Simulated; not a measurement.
## Property card for InAgTe₂

Theory: DFT PBE, scalar-relativistic, plane waves, PAW.

Cutoff 420 eV; k points 12×12×12 on the computed 4-atom cell (Γ-centred); Gaussian smearing, width 0.10 eV; no spin polarisation.

The structure is relaxed at this level of theory with its symmetry kept. Whether it is the stable form of this composition wasn't checked.

Space group R-3m:H (No. 166). a = 4.288 Å, b = 4.288 Å, c = 20.872 Å, α = 90.00°, β = 90.00°, γ = 120.00°
```
atom site symmetry x y z
  In    3b       -3m  0.6667  0.3333  0.8333
  Ag    3a       -3m  0.0000  0.0000  0.0000
  Te    6c        3m  0.3333  0.6667  0.9199
```

| Property | Result |
| --- | --- |
| Space group | R-3m (No. 166) |
| Volume per atom | 27.70 Å³ |
| Formation energy from the elements' standard states (uncorrected) | -0.176 eV/atom |
| Kohn–Sham band gap | none (metal) |
| Density of states at the Fermi level | 2.63 states/eV per cell |
| Löwdin character within 0.5 eV of the Fermi level | Te 5p 69 %, In 5s 9 %, Ag 4d 8 % |
| Bader charges (e) | In (1 in the cell) 0.69, Ag (1 in the cell) 0.14, Te (2 in the cell) -0.42 |

Spin-orbit coupling is left out, which matters for the bands of heavy elements.

Cost: 1 run of about 1.8 core-minutes, on Intel Xeon 6975P-C (Granite Rapids) (shared hosts).